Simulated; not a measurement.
A run of the program is set up as follows.

Contents of input.yaml:

```yaml
crystal:
  lattice:
    - [2.81470904, 0.0, 0.0]
    - [0.0, 2.81470904, 0.0]
    - [0.0, 0.0, 3.86576424]
  atoms:
    - { symbol: Pd, position: [0.5, 0.5, 0.5] }
    - { symbol: Ti, position: [0.0, 0.0, 0.0] }
hamiltonian:
  xc: r2scan
  pseudopotentials: { kind: paw }
kpoints:
  mp_grid: { grid: [9, 9, 7] }
scf:
  occupations: { method: fermi_dirac, width: 0.05 }
output:
  forces: true
  stress: true
  eigenvalues: true
relax:
  f_tol: 0.01
  max_steps: 40
  cell: { stress_tol: 0.05 }
```

Potentials or basis: built-in PAW.

Launch:

```sh
$ dft run input.yaml --threads 2 --pin off --max-ram 5632MiB --backend cpu --events-out ev --progress --plain --runs-dir out
```

(1) Predict the space group after relaxing (to 0.05 Å).

(2) Estimate the band gap on the k mesh.

Results:

(1) P4/mmm (No. 123).

(2) none (metal or under the smearing width).

Time and hardware: the r2SCAN cell relaxation behind this (2 atoms in its input) took 15 s of wall time on 2 threads of Arm Neoverse V1, with a peak memory of 0.42 GiB. The host was shared, and the program was a development build.
